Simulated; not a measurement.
## All-electron card of SrGaSnH

```yaml
crystal:
  lattice:
    - [4.48290, 0.00000, 0.00000]
    - [-2.24145, 3.88231, 0.00000]
    - [0.00000, 0.00000, 5.19120]
  atoms:
    - { symbol: Sr, position: [0.00000, 0.00000, 0.00000] }
    - { symbol: Ga, position: [0.66667, 0.33333, 0.60060] }
    - { symbol: Sn, position: [0.33333, 0.66667, 0.45210] }
    - { symbol: H, position: [0.66667, 0.33333, 0.93660] }
```

Atoms are numbered in the order listed.

The cell is COD entry 4124022, as deposited and not checked against the literature; nothing was relaxed.

Spin–orbit coupling is left out, though it moves levels of the heavy atoms by tenths of an eV or more.

Methods: DFT, PBE, all-electron LAPW, scalar-relativistic; DFT, PBE, PAW with the program's default frozen-core files, scalar-relativistic; DFT, PBE, all-electron PAW with datasets made for the crystal, scalar-relativistic.

For LAPW: a Γ-centred 7×7×5 k mesh, Fermi–Dirac smearing of 0.03 eV, basis error target 1 meV/atom, no spin polarisation. PAW takes a cutoff of 420 eV at this cell. The crystal-made all-electron datasets (AE datasets) take a cutoff of 360 eV at this cell. The runs share mesh, smearing and spin set-up. Values come from LAPW unless marked.

No spin–orbit coupling: at heavy atoms the gradients can be off by tens of per cent for that reason.

```json
{
  "Pressure at this cell": "0.00 GPa",
  "Volume per atom": "22.59 Å³"
}
```

(1) Give the computed value. Stress xx, yy, zz (compression positive).

(2) Give the computed value. Field gradients Vzz (crystal-made datasets).

(3) Predict this quantity. Largest force.

(4) Löwdin charges (with 0.23 e of the cell spilling out of the atomic basis, so their sizes and signs hang on that basis): what does the calculation give?

(5) Give the computed value. Band gap.

(6) Bader charges (from the PAW run): what does the calculation give?

Results:

(1) 0.07, 0.07, -0.15 GPa.

(2) Sr1 2.57 (η = 0.00), Ga2 3.40 (η = 0.00), Sn3 -10.72 (η = 0.00), H4 0.38 (η = 0.00) in 10²¹ V/m².

(3) 0.012 eV/Å on H4.

(4) Sr1 1.73, Ga2 -0.60, Sn3 -0.61, H4 -0.28 e.

(5) 0.40 eV, direct at A (0, 0, 0.5) (so small a gap may close at points that the mesh and path miss).

(6) Sr1 +1.37, Ga2 -0.06, Sn3 -0.74, H4 -0.57 e.

Run times: 3 timed runs behind this (inputs of 4 atoms) took 54 s to 2.8 min of wall time each, on one thread of Arm Neoverse V1. Launch command: `dft run input.yaml --threads 1 --pin off --max-ram 4096MiB --backend cpu --events-out ev --progress --plain --runs-dir out`. The hosts were shared, so the times are rough. The program was a development build.
